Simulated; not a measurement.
What is wrong with this input? (YAu)

Someone meant to compute YAu with PBE, plane waves and PAW and wrote this input.

```yaml
crystal:
  lattice:
    - [3.559, 0.0, 0.0]
    - [0.0, 3.559, 0.0]
    - [0.0, 0.0, 3.559]
  atoms:
    - { symbol: "Y", position: [0.5, 0.5, 0.5] }
    - { symbol: Au, position: [0.0, 0.0, 0.0] }
basis:
  ecutwfc: 420
kpoints:
  mp_grid: { grid: [12, 12, 12] }
hamiltonian:
  xc: pbe
scf:
  occupations: { method: gaussian, width: 0.1 }
  max_iter: 3
output:
  forces: true
  stress: true
  eigenvalues: true
```

Output, shortened (HF is the Harris–Foulkes energy, dr2 the density residual in eV):

```text
Pseudopotential: Y, paw, valence charge 11, recommended cutoff 420 eV (normal)
Pseudopotential: Au, paw, valence charge 19, recommended cutoff 420 eV (normal)
Crystal: 2 atoms, lattice volume = 45.080 Å³
Basis set: ecut = 420 eV, 895 PW (Γ), exchange–correlation on 48×48×48 points (8 copies of the dense FFT grid, shifted against one another)
Bands: 19, of which v1, the nominal top of the filled ones, is band 15 counted from 1 (14 counted from 0)
Symmetry: 48 space group operations
Space group: Pm-3m (ITA 221), of the structure as read, at distance tolerance 3.6e-5 Å
k-points: 84 of 1728
Initial density: superposition of atomic densities, corrected by the library's trained network
SCF iter   1: HF=-16999.738018 eV  Δρ=1.72e-3  dr2=1.44e-3
SCF iter   2: HF=-16999.737821 eV  Δρ=1.02e-3  dr2=6.08e-4
SCF iter   3: HF=-16999.737661 eV  Δρ=2.78e-4  dr2=4.17e-5
Error: did not converge after 3 iterations: dr2 = 4.17e-5 (threshold 1.00e-7), under the density mixer `msr1`, which `scf.mixing.algorithm: auto` chose by the deck's other keys (type `scf.mixing.algorithm: msr1` to keep it); raise `scf.max_iter`, which need not help a stalled SCF …
```

Problem. Name the fault and the cure.

Solution. The fault is too few SCF iterations allowed. The limit came before the density residual met its threshold. The cure is a higher or no limit.

The change to the input:

```diff
 scf:
-  max_iter: 3
```

With the mended input the run converges and gives a pressure of 3.59 GPa, no gap.

Time and hardware: of two timed runs behind this (inputs of 2 atoms; 1 unconverged or failed), the shorter lasted 1.6 s of wall time and the longer 2 s, on 2 threads (processor not recorded). The program was a development build.
